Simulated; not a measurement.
# CsCaF₃: enthalpy against pressure

CsCaF₃, Pm-3m, a = 4.494 Å. The structure is a Materials Project entry; whether it is the stable form wasn't checked. The program: PBEsol, PAW, 420 eV, Γ-centred 6×6×6 mesh on 5 atoms, Gaussian smearing 0.02 eV; no spin polarisation. Cell and atoms are relaxed at each pressure, and no other structure is tried, so the rows at high pressure may lie past a change of phase. y is the enthalpy over the state at zero pressure; there V0 = 18.149 Å³/atom. The pressures are the targets, met within 0.06 GPa.

| P (GPa) | y (eV/atom) |
| --- | --- |
| -2.0 | -0.2312 |
| 0.0 | 0.0000 |
| 2.0 | 0.2226 |
| 5.0 | 0.5436 |
| 10.0 | 1.0520 |
| 20.0 | ? |
| 40.0 | 3.7077 |

Fit y = c1 P + c2 P² + c3 P³ to the other rows, say what c1 and c2 mean, and predict the missing value.

Least squares on the rows shown. y = 0.11320 P − 0.00090125 P² + 9.7129×10⁻⁶ P³. Since dH/dP = V, c1 is V0: 0.11320 eV/GPa × 160.2 = 18.135 Å³ against 18.149; c2 = −V0/(2B0) gives B0 = 63 GPa, where a Birch–Murnaghan fit to the volumes of the same runs (not shown) gives 53 GPa: a cubic over this range folds the higher terms into c2. Above P = −c2/(3 c3) = 31 GPa the cubic's slope, the volume, would rise with pressure, so the form fails there. At P = 20.0 the fit asked for gives 1.9812 eV/atom. The run gave 1.9978 eV/atom, so the fit is 0.0166 eV/atom too low, 0.42 % of the span of the series, against an rms of 0.0007 eV/atom on the fitted rows. With a term in P⁴ added, a fit to the same known rows predicts 2.0096 eV/atom, a smaller miss on the other side.

Symmetry holds off the tilts and polar distortions that many cubic perovskites undergo.

Cost: 7 runs of about 1 core-minutes in all, on Intel Xeon 6975P-C (Granite Rapids) (shared hosts).